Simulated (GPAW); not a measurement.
Here is a GPAW 26.7.0 calculation.

The input run.py:

```python
from ase import Atoms
from ase.dft.bandgap import bandgap
from ase.io import write
from ase.units import GPa
from gpaw import GPAW, PW, setup_paths

setup_paths.insert(0, '.')

atoms = Atoms(['Si', 'Mg', 'Mg', 'Mg'],
              cell=[[3.127251, 0.0, 0.0],
                    [0.0, 4.935192, 0.0],
                    [0.0, 0.0, 5.196337]],
              scaled_positions=[[0.5, 0.0, 0.164367],
                                [0.5, 0.5, 0.841382],
                                [0.0, 0.5, 0.326476],
                                [0.0, 0.0, 0.667775]],
              pbc=True)

calc = GPAW(mode=PW(800),
            xc='PBEsol',
            kpts={'size': (6, 4, 4), 'gamma': True},
            occupations={'name': 'fermi-dirac', 'width': 0.05},
            nbands=30,
            convergence={'density': 1e-05, 'energy': 1e-05},
            maxiter=150,
            txt='gpaw.txt')
atoms.calc = calc
energy = atoms.get_potential_energy()
forces = atoms.get_forces()
stress = atoms.get_stress()
calc.write('gs.gpw')
write('result.traj', atoms)
print(f'Energy: {energy:.6f} eV')
print('Forces (eV/A):')
print(forces.round(4))
print('Stress (GPa):', (stress / GPa).round(3))
print('Fermi level:', round(calc.get_fermi_level(), 4), 'eV')
print(f'Gap: {bandgap(calc)[0]:.4f} eV, direct: {bandgap(calc, direct=True)[0]:.4f} eV')

path = atoms.cell.bandpath('GXSYGZURTZ,YT,UX,SR', npoints=100, eps=1e-4)
bs_calc = calc.fixed_density(kpts=path, symmetry='off', nbands=48,
                             convergence={'bands': 'CBM+6.0', 'eigenstates': 1e-6}, txt='bands.txt')
bs = bs_calc.band_structure()
bs.write('bs.json')
print(f'Gap on the path: {bandgap(bs_calc)[0]:.4f} eV')
```

Potentials or basis: PAW data sets generated in the run's folder for this functional, pw.

The run is started by

```sh
$ gpaw-setup -f PBEsol Mg Si
$ OMP_NUM_THREADS=1 python run.py
```

Task: What does it give for the band gap along the path?

Result: None (metal or under the smearing width).

Task: Estimate the pressure.

Result: -1.3 GPa.

Forces in eV/Å, atoms in the order of the input:
```
Si   0.000  0.000  0.006
Mg   0.000  0.000 -0.047
Mg   0.000  0.000  0.020
Mg   0.000  0.000  0.020
```

Run time: the PBEsol band structure behind this (4 atoms in its input) took 4.4 min of wall time on one thread of Arm Neoverse V1. The host was shared, so the time is rough.
